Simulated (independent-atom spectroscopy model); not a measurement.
**LiC: electron backscattering and penetration**

Material: LiC, density 1.313 g/cm³ (from a cell in the Crystallography Open Database). Monte Carlo simulation with 6000 electron tracks, free-atom Dirac elastic cross sections and the Joy-Luo stopping power; no straggling, secondaries or channelling.

Beam tilt 60° from the normal.

```
beam (keV)  backscatter coefficient  mean exit energy / beam energy  depth holding 99 % of tracks (nm)  median deposition depth (nm)  radius holding 90 % of exits (nm)
         2                     0.20                            0.60                                100                            29                                 88
        10                     0.21                            0.60                               1700                           480                               1500
        25                     0.20                            0.60                               8500                          2500                               7500
```

Run: 0.74 s of CPU time on 1 thread of Intel(R) Xeon(R) Processor @ 2.60GHz (shared host), peak memory 0.87 GiB.
